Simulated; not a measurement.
The system is SnPt.

```
Pt Sn
1.0
     4.10140    0.00000    0.00000
    -2.05070    3.55192    0.00000
     0.00000    0.00000    5.44050
Pt Sn
2 2
Direct
  0.00000 0.00000 0.50000
  0.00000 0.00000 0.00000
  0.66667 0.33333 0.75000
  0.33333 0.66667 0.25000
```

Base run:

| Quantity | Value |
| --- | --- |
| Program | unnamed code |
| Functional | r2SCAN |
| Potentials or basis | built-in PAW |
| Cutoff | 500 eV |
| Density cutoff | 2000 eV |
| k mesh | 8 × 8 × 5 |
| Occupations | fermi-dirac, width 0.05 eV |
| Spin | no spin polarisation |

Its results: band gap on the k mesh none (metal or under the smearing width); pressure 3.7 GPa.

Problem. After a change of settings the same cell gave: band gap on the k mesh none (metal or under the smearing width); pressure -1.8 GPa. Which change was it?
A. functional from r2SCAN to LDA; cutoff from 500 eV to 420 eV; density cutoff from 2000 eV to 1680 eV
B. functional from r2SCAN to PBEsol; cutoff from 500 eV to 420 eV; density cutoff from 2000 eV to 1680 eV
C. functional from r2SCAN to BLYP; cutoff from 500 eV to 420 eV; density cutoff from 2000 eV to 1680 eV
D. k mesh from 8 × 8 × 5 to 6 × 6 × 4; spin from no spin polarisation to spin-orbit coupling, no magnetisation; potential files from those of the base run to others of the same set

Solution. A.

Caveats: the PAW data sets come from PBE, with cores solved anew for the run's functional, which leaves a small shift of forces and pressure.

Not every run made on this cell is shown here.

Time and hardware: 7 timed runs behind this (inputs of 4 atoms) took 9.3 s to 5.4 min of wall time each (median 18 s), on 1 to 2 threads of Intel Xeon at 2.3 GHz or Intel Xeon at 2.7 GHz. For example: PBEsol band structure, 9.3 s on one thread; r2SCAN band structure with spin-orbit coupling, 3.4 min on one thread. The times give a sense of scale, and aren't a controlled comparison. The hosts were shared, and the program was a development build.
